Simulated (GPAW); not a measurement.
Runs of GPAW 26.7.0 on AlP. Symmetry: F-43m, No. 216, cubic system. Conventional cell: a = 5.451 Å, b = 5.451 Å, c = 5.451 Å, α = 90.00°, β = 90.00°, γ = 90.00°. P (site symmetry -43m) has 4 Al at 2.36 Å as nearest neighbours. Al (site symmetry -43m) has 4 P at 2.36 Å as nearest neighbours. 

```csv
task,level,potentials or basis,k mesh,cutoff (eV),maxiter,band path,band points,eigensolver,mesh quality,gap on the mesh (eV),pressure (GPa),V0 of scaled cells (Å³/atom),B0 (GPa)
band structure,rSCAN,"GPAW PAW data sets (gpaw-data 1.2.1), pw",8 × 8 × 8,600,150,"GXWKGLUWLK,UX",80,-,not flagged,1.90,1.1,-,-
band structure,SCAN,"GPAW PAW data sets (gpaw-data 1.2.1), pw",8 × 8 × 8,600,150,"GXWKGLUWLK,UX",80,-,not flagged,1.91,1.0,-,-
equation of state,BLYP+D3,"PAW data sets generated in the run's folder for this functional, pw",8 × 8 × 8,600,150,-,-,davidson,not flagged,-,-,20.81,(a)
equation of state,LDA,"PAW data sets generated in the run's folder for this functional, pw",8 × 8 × 8,600,150,-,-,-,not flagged,-,-,20.09,(b)
single point,YS-PBE0,"GPAW PAW data sets (gpaw-data 1.2.1), pw",4 × 4 × 4,450,60,-,-,-,coarse,2.47,-,-,-
```

Alike in all rows: no spin polarisation; cell as given; smearing fermi-dirac 0.05 eV.

Question: Fill in the values left out.

Answer: (a) 83; (b) 90.

Caveats: some runs use coarse meshes; the PAW data sets were made with another functional, which shifts forces and pressure a little (some runs); exact exchange converges slowly with the k mesh, and this mesh is small (some runs).

A k mesh can miss the band edges.

Runs at the PBE level aren't shown here.

Wall time of the runs with 2 atoms in the input: BLYP+D3 equation of state, 69 s; LDA equation of state, 69 s; SCAN band structure, 98 s; rSCAN band structure, 1.7 min; YS-PBE0 single point, 6 min. They ran on one thread of Intel Xeon at 2.7 GHz. The times give a sense of scale, and aren't a controlled comparison. The hosts were shared with other jobs, which can slow a run.
